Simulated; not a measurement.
Relaxed bulk Al$_{3}$Ni$_{2}$, space group P-3m1 (No. 164):

```
Al Ni
1.0
     4.00314    0.00000    0.00000
    -2.00157    3.46682    0.00000
     0.00000    0.00000    4.85946
Al Ni
3 2
Direct
  0.00000 0.00000 0.00000
  0.33333 0.66667 0.64778
  0.66667 0.33333 0.35222
  0.33333 0.66667 0.14557
  0.66667 0.33333 0.85443
```

Method: DFT PBEsol, scalar-relativistic, plane waves, PAW. Cutoff 420 eV, k spacing 0.19 to 0.25 Å⁻¹, dipole correction; no spin polarisation.

Slabs with different planes and terminations (top/bottom plane) are cut from it in 1×1 cells and relaxed. Each holds whole formula units counted by Al and an excess Δn of Ni (negative: a deficit); ΔE is its energy over those formula units in the bulk and the excess in the standard state of Ni. The formation energy of Al$_{3}$Ni$_{2}$ is -3.101 eV a formula unit (uncorrected), so Δμ(Ni) runs from -1.551 eV to 0 if no other compound intervenes.

```csv
slab,A (Å²),Δn(Ni),ΔE (eV)
"(011) Al/Al, Al12Ni8",23.90,0,5.535
"(011) Ni/Ni, Al11Ni8",23.90,+0.67,7.218
"(001) Al/Al, Al9Ni6",13.88,0,3.242
```

Question: Work out each slab's surface energy at the Ni-rich and Ni-poor ends.

Answer: γ = [ΔE − Δn·Δμ(Ni)]/(2A) × 16.02 J/m² per eV/Å², the mean of both faces:

```csv
slab,Ni-rich (J/m²),Ni-poor (J/m²)
"(011) Al/Al, Al12Ni8",1.86,1.86
"(011) Ni/Ni, Al11Ni8",2.42,2.77
"(001) Al/Al, Al9Ni6",1.87,1.87
```

Question: Does the lowest surface change with the conditions?

Answer: No: among these slabs (011) Al/Al, Al12Ni8 is lowest at both ends, and since each γ is a straight line in Δμ, throughout the range.

Only the planes named were cut, so another facet can lie lower still. Reconstructions in larger cells weren't sought.

The firm result is the preference for Al over Ni termination on (011): 1.86 against 2.42 J/m² even at the Ni-rich end, where excess Ni costs least. Towards Ni-poor conditions the gap widens, because the Ni-terminated slab must take its extra Ni from an ever lower chemical potential. The likely reason is that Ni exposed at the surface loses Al neighbours, and with them part of the strong Al–Ni sp–d bonding behind the large formation energy, whereas Al, an sp metal with a low surface energy of its own, tolerates reduced coordination better.

The two Al-terminated facets, at 1.86 and 1.87 J/m², are effectively degenerate, so their order shouldn't be read as a real facet preference. The (001) cut passes through the layer of empty Ni sites, yet gains no clear advantage, probably because short Al–Ni contacts span that layer and are severed too. Since no slab has a Ni deficit, an Al-richer termination could still take over at the Ni-poor end.

Timing: 11 of the runs behind this took 0.42 s to 24 min of wall time each (median 57 s), on 1 to 4 threads of various AMD EPYC, Arm Neoverse and Intel Xeon processors (where recorded). For example: PBEsol single point (5 runs, 5 to 20 atoms), 6.6 s to 6.9 min each on 2 threads; PBEsol cell relaxation (5 atoms), 57 s on one thread; PBEsol relaxation (3 runs, 15 to 20 atoms), 3.4 to 24 min each on 2 threads. Launch command of the longest: `dft run input.yaml --threads 2 --pin off --max-ram 5120MiB --backend cpu --events-out ev --progress --plain --runs-dir out`. The times give a sense of scale, and aren't a controlled comparison. Some hosts were shared with other jobs. The program was a development build.
